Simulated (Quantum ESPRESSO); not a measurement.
MnSe under changes of volume

One of the cells (20.443 Å³/atom); the others are scaled copies at fixed shape and fractional positions:

```
Se Mn
1.0
     0.00000    2.73429    2.73429
     2.73429    0.00000    2.73429
     2.73429    2.73429    0.00000
Se Mn
1 1
Cartesian
  2.7343 2.7343 2.7343
  0.0000 0.0000 0.0000
```

The cell is a database's computed one.

```yaml
Program: Quantum ESPRESSO 7.5
Functional: LDA
Potentials_or_basis: PseudoDojo 0.4.1 SR LDA standard
Cutoff: 1306 eV
Density_cutoff: 5225 eV
k_mesh: 8 × 8 × 8
Occupations: fermi-dirac, width 0.05 eV
Spin: collinear spin, ferromagnetic start
Starting_moments: "[0.0, 4.0] μB"
```

| volume (Å³/atom) | energy over the lowest point (meV/atom) | pressure (GPa) | moment (μB per cell) |
| --- | --- | --- | --- |
| 19.216 | 0.00 | -6.2 | 4.57 |
| 19.625 | 16.89 | -7.2 | 4.61 |
| 20.034 | 36.20 | -8.1 | 4.64 |
| 20.443 | ? | ? | ? |
| 20.851 | 81.98 | -9.9 | 4.68 |
| 21.260 | 108.19 | -10.5 | 4.70 |
| 21.669 | 135.82 | -11.0 | 4.74 |

Q: What does the run at 20.443 Å³/atom give?

A: Energy over the lowest point 57.86 meV/atom; pressure -9.0 GPa; moment 4.66 μB per cell.

Worked out: A Birch-Murnaghan fit of order 3 (a polynomial in V^(-2/3)) to the other rows has no minimum within the range. It gives 58.09 meV/atom at 20.443 Å³/atom, against the run's 57.86, and -dE/dV = -9.0 GPa, against -9.0. A parabola through the other rows of the moment, of slope 0.0638 μB per Å³/atom there, gives 4.66 μB, against the run's 4.66.

Energies are extrapolated to zero smearing.

Caveats: a cell with one magnetic atom can't hold antiferromagnetic order, which such compounds often take.

Run times: 7 timed runs behind this (LDA single point; inputs of 2 atoms) needed 2 to 2.6 min of wall time each (median 2.2 min), on one thread of Arm Neoverse V1. Launch command: `OMP_NUM_THREADS=1 pw.x -in pw.in > pw.out`. The hosts were shared with other jobs.
